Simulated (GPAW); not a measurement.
Runs of GPAW 26.7.0 on Cu. The typed cell holds 1 atom: a = 2.479 Å, b = 2.477 Å, c = 2.450 Å, α = 108.63°, β = 107.81°, γ = 112.70°. This isn't the form of Cu at room conditions, which is fcc.

```csv
level,gap on the mesh (eV),pressure (GPa),relaxed volume (Å³/atom)
PBEsol+D4,none,0.0,11.23
PBEsol+D3(BJ)+ATM,none,-0.1,(b)
PBEsol+D3,none,0.0,11.02
PBEsol,none,-0.1,(a)
PBEsol+D3(BJ),none,0.1,11.00
```

Alike in all rows: task relaxation of cell and atoms; potentials or basis PAW data sets generated in the run's folder for this functional, pw; no spin polarisation; cell relaxed from: cell sheared at random, sigma 0.01, atoms nudged by 0.01 Å; k mesh 8 × 8 × 8; cutoff (eV) 600; smearing fermi-dirac 0.05 eV; the mesh is coarse, so values aren't converged.

Q: Fill in the values left out.

A: (a) 11.52; (b) 11.15.

Caveats: all runs use coarse meshes; with this Cu data set, volumes or pressures lay over 1.5 % or 2 GPa off other programs in two to four cells of ten; the real-space grid changes only in steps as the cell moves; pairwise dispersion overbinds metals, which lowers pressure and volume (some runs).

A gap of «none» marks a metal or a gap under the smearing width.

Runs at the PBE level aren't shown here.

Time and hardware: 5 timed runs behind this took 6.3 to 11 min of wall time each (median 6.5 min), on one thread of Arm Neoverse V2. Of these: PBEsol cell relaxation, 6.5 min; PBEsol+D3 cell relaxation, 6.5 min; PBEsol+D4 cell relaxation, 6.7 min; PBEsol+D3(BJ) cell relaxation, 11 min. The times give a sense of scale, and aren't a controlled comparison. The hosts were shared with other jobs.
